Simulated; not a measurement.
KHO — ¹⁷O NMR of the central transition

Cell: an entry of the Crystallography Open Database (COD) whose atoms were relaxed with PBE, the cell held.

Space group P2_1/c (No. 14); a = 5.9030, b = 3.9420, c = 7.9219 Å, β = 113.95°.

```
site  Wyckoff  site symmetry       x       y       z
   K       4e              1  0.2846  0.7452  0.0642
   H       4e              1  0.9269  0.8768  0.2335
   O       4e              1  0.7877  0.7250  0.2165
```

One atom of each set is listed.

All values are calculated (DFT, PBE, plane waves and PAW, scalar-relativistic, 420 eV cutoff, Γ-centred 4×6×3 k-points, Fermi–Dirac smearing 0.02 eV), not measured.

¹⁷O has I = 5/2 and Q = -25.58 mb (Pyykkö 2018); at 23.5 T its Larmor frequency is ν₀ = 135.7 MHz. Only the quadrupole interaction is simulated: positions count from each site's isotropic chemical shift, and J coupling is left out, as are shift anisotropy and dipolar coupling, which fast spinning averages.

**Question.** Give C_Q, η, the quadrupolar product P_Q = |C_Q|(1 + η²/3)^½, the second-order isotropic shift and the breadth of the pattern (fast magic-angle spinning) for each O site.

**Answer.** 

```json
{"site": "O", "first shell": "1 H at 0.98 Å; also 1 H at 2.08 Å, 6 K at 2.72–3.11 Å", "C_Q (MHz)": "-7.49", "η": "0.08", "P_Q (MHz)": "7.50", "δ_QIS (ppm)": "-18.3", "breadth (kHz)": "5.47"}
```

δ_QIS = −(ν_Q²/30ν₀²)[I(I+1) − 3/4](1 + η²/3) × 10⁶ ppm with ν_Q = 3|C_Q|/[2I(2I−1)]; it falls as 1/B₀² in ppm, and the breadth as 1/B₀ in kHz.

At O V_zz points along its bond to H (within 1°).

The run behind this (12 atoms in its input) took 30 s on one thread of Intel Xeon 6975P-C (Granite Rapids). Command: `dft run input.yaml --threads 1 --pin off --max-ram 2560MiB --backend cpu --events-out ev --progress --plain --runs-dir out`. The host was shared, and the program was a development build.
